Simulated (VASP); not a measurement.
# KCoF3 under changes of volume

One of the cells (13.764 Å³/atom); the others are scaled copies at fixed shape and fractional positions:

```
Co K F
1.0
     4.09796    0.00000    0.00000
     0.00000    4.09796    0.00000
     0.00000    0.00000    4.09796
Co K F
1 1 3
Direct
  0.50000 0.50000 0.50000
  0.00000 0.00000 0.00000
  0.50000 0.50000 0.00000
  0.50000 0.00000 0.50000
  0.00000 0.50000 0.50000
```

| Quantity | Value |
| --- | --- |
| Program | VASP 6.6.1 |
| Functional | PBE |
| Potentials or basis | VASP PAW PBE potentials, release 64 (Co, K_sv, F) |
| Cutoff | 520 eV |
| k mesh | 7 × 7 × 7 |
| Occupations | fermi-dirac, width 0.05 eV |
| Spin | collinear spin, ferromagnetic start |
| Starting moments | [2.0, 0.0, 0.0, 0.0, 0.0] μB |

```tsv
volume (Å³/atom)	energy over the lowest point (meV/atom)	pressure (GPa)
12.684	?	?
12.954	15.96	5.7
13.224	7.65	3.7
13.764	0.00	0.4
14.034	0.09	-1.0
14.303	2.37	-2.2
```

Problem. What does the run at 12.684 Å³/atom give?

Solution. Energy over the lowest point 27.77 meV/atom; pressure 7.9 GPa.

Worked out: A Birch-Murnaghan fit of order 3 (a polynomial in V^(-2/3)) to the other rows has its minimum at 13.89 Å³/atom with B0 = V·E''(V) = 72 GPa and B' = 4.6. It gives 27.75 meV/atom at 12.684 Å³/atom, against the run's 27.77, and -dE/dV = 8.1 GPa, against 7.9.

Energies are extrapolated to zero smearing.

Caveats: a cell with one magnetic atom can't hold antiferromagnetic order, which such compounds often take.

Time and hardware: 6 timed runs behind this (PBE equation of state; inputs of 5 atoms) took 68 to 89 s of wall time each (median 75 s), on one MPI rank of Intel Xeon Platinum 8488C (Sapphire Rapids). Launch command: `mpirun -np 1 vasp_std > vasp.out`. The hosts were shared, so the times are rough.
